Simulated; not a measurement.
## NbB2 under changes of volume

One of the cells (9.089 Å³/atom); the others are scaled copies at fixed shape and fractional positions:

```
Nb B
1.0
     3.08600    0.00000    0.00000
    -1.54300    2.67255    0.00000
     0.00000    0.00000    3.30600
Nb B
1 2
Direct
  0.00000 0.00000 0.00000
  0.66667 0.33333 0.50000
  0.33333 0.66667 0.50000
```

| Item | Value |
| --- | --- |
| Program | unnamed code |
| Functional | PBEsol |
| Potentials or basis | all-electron LAPW, scalar-relativistic |
| Cutoff | 299 eV (chosen from the basis error) |
| Basis error allowed | 0.001 eV/atom |
| k mesh | 10 × 10 × 8 |
| Occupations | fermi-dirac, width 0.05 eV |
| Spin | no spin polarisation |

```tsv
volume (Å³/atom)	energy over the lowest point (meV/atom)	pressure (GPa)
8.543	35.74	21.7
8.725	15.67	13.9
8.907	?	?
9.089	0.00	0.4
9.271	2.88	-5.4
9.452	12.01	-10.6
9.634	26.80	-15.3
```

**Question.** What does the run at 8.907 Å³/atom give?

**Answer.** Energy over the lowest point 4.02 meV/atom; pressure 6.8 GPa.

Worked out: A Birch-Murnaghan fit of order 3 (a polynomial in V^(-2/3)) to the other rows has its minimum at 9.10 Å³/atom with B0 = V·E''(V) = 302 GPa and B' = 3.9 at fixed shape and positions, which overstates the stiffness. It gives 4.02 meV/atom at 8.907 Å³/atom, against the run's 4.02, and -dE/dV = 6.8 GPa, against 6.8.

Energies are extrapolated to zero smearing.

Cost: 5 timed runs behind this (PBEsol single point; inputs of 3 atoms) needed 6.8 to 7.2 s of wall time each (median 7 s), on 2 threads of Arm Neoverse V1. Launch command: `dft run input.yaml --threads 2 --pin off --max-ram 8192MiB --backend cpu --events-out ev --progress --plain --runs-dir out`. The hosts were shared, and the program was a development build.
